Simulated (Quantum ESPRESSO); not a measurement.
TaS2:

```
Ta S
1.0
     3.33852    0.00000    0.00000
    -1.66926    2.89124    0.00000
     0.00000    0.00000   12.55107
Ta S
2 4
Cartesian
  0.0000 0.0000 9.4133
  0.0000 0.0000 3.1378
  0.0000 1.9275 4.6874
  1.6693 0.9637 10.9630
  1.6693 0.9637 7.8637
  0.0000 1.9275 1.5881
```

The cell is a database's computed one.

```yaml
Program: Quantum ESPRESSO 7.5
Task: relaxation of cell and atoms
Functional: PW86PBE
Dispersion: D4
Potentials_or_basis: PseudoDojo 0.4.1 SR PBE standard
Cutoff: 789 eV
Density_cutoff: 3157 eV
k_mesh: 9 × 9 × 3
Occupations: fermi-dirac, width 0.05 eV
Spin: no spin polarisation
```

At the start: pressure 1.9 GPa; volume 20.19 Å³/atom.

Task: Where does the relaxation end?

Result: Over 13 steps the energy falls by 8.1 meV/atom and the volume is 19.56 Å³/atom (-3.1 %); space group P6_3/mmc (No. 194, to 0.05 Å).

The path:
```
step  energy change (eV)  largest force (eV/Å)  pressure (GPa)  volume (Å³)
   1              0.0000                0.4845            1.92       121.15
   2             -0.0133                0.3289            1.14       121.36
   3             -0.0244                0.0309           -0.35       121.74
   4             -0.0249                0.0166           -0.42       121.72
   5             -0.0307                0.0953           -1.03       121.22
   6             -0.0372                0.1559           -1.37       120.29
   7             -0.0439                0.1386           -1.26       118.85
   8             -0.0467                0.0521           -0.77       118.20
   9             -0.0476                0.0207           -0.35       118.05
  10             -0.0478                0.0304           -0.26       118.00
  11             -0.0484                0.0403            0.00       117.72
  12             -0.0486                0.0246            0.07       117.49
  13             -0.0487                0.0050            0.03       117.37
```

Final structure:
```xyz
6
Lattice="3.3468 0.0000 0.0000 -1.6734 2.8984 0.0000 0.0000 0.0000 12.1001" Properties=species:S:1:pos:R:3 pbc="T T T"
Ta    0.0000    0.0000    9.0750
Ta    0.0000    0.0000    3.0250
S     0.0000    1.9323    4.5944
S     1.6734    0.9661   10.6444
S     1.6734    0.9661    7.5057
S     0.0000    1.9323    1.4556
```

Caveat: the potentials were made for another functional, which shifts forces and pressure.

Cost: the PW86PBE+D4 cell relaxation behind this (6 atoms in its input) needed 31 min on one thread of AMD EPYC 7B13 (Zen 3). The host was shared, so the time is rough.
